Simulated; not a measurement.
Space group Pm-3m (No. 221). a = 3.218 Å, b = 3.218 Å, c = 3.218 Å, α = 90.00°, β = 90.00°, γ = 90.00°
```csv
atom,site,symmetry,x,y,z
Ti,1b,m-3m,0.5000,0.5000,0.5000
Au,1a,m-3m,0.0000,0.0000,0.0000
```

Equation of state of this TiAu structure (not necessarily the ground state), with shape and atoms relaxed at each volume where symmetry leaves them free. It has no gap at any of these volumes. All numbers below come from an electronic-structure code, DFT PBEsol, scalar-relativistic, plane waves, PAW.

Plane waves to 420 eV, a k mesh through Γ of 14×14×14 on the computed 2-atom cell and Gaussian smearing (0.10 eV); no spin polarisation.

```tsv
V (Å³/atom)	E − E(largest V) (meV/atom)	P (GPa)
15.660	6.16	11.43
16.160	-19.43	5.23
16.659	-27.19	0.00
17.159	-19.91	-4.41
17.659	0.00	-8.12
```

Task: Fit a third-order Birch–Murnaghan equation to E(V).

Result: V0 = 16.65 Å³/atom, B0 = 160 GPa, B0' = 4.7.

Spin-orbit coupling is left out, which matters for the bands of heavy elements. Spin polarisation was left out, and a magnetic state may lie lower.

Wall time of the runs with 2 atoms in the input, where recorded: PBEsol single point (4 runs), 3.6 to 4 s each on one thread of Arm Neoverse V1; PBEsol cell relaxation, 21 s on one thread of Arm Neoverse V2. This isn't a like-for-like benchmark. The hosts were shared with other jobs. The program was a development build.
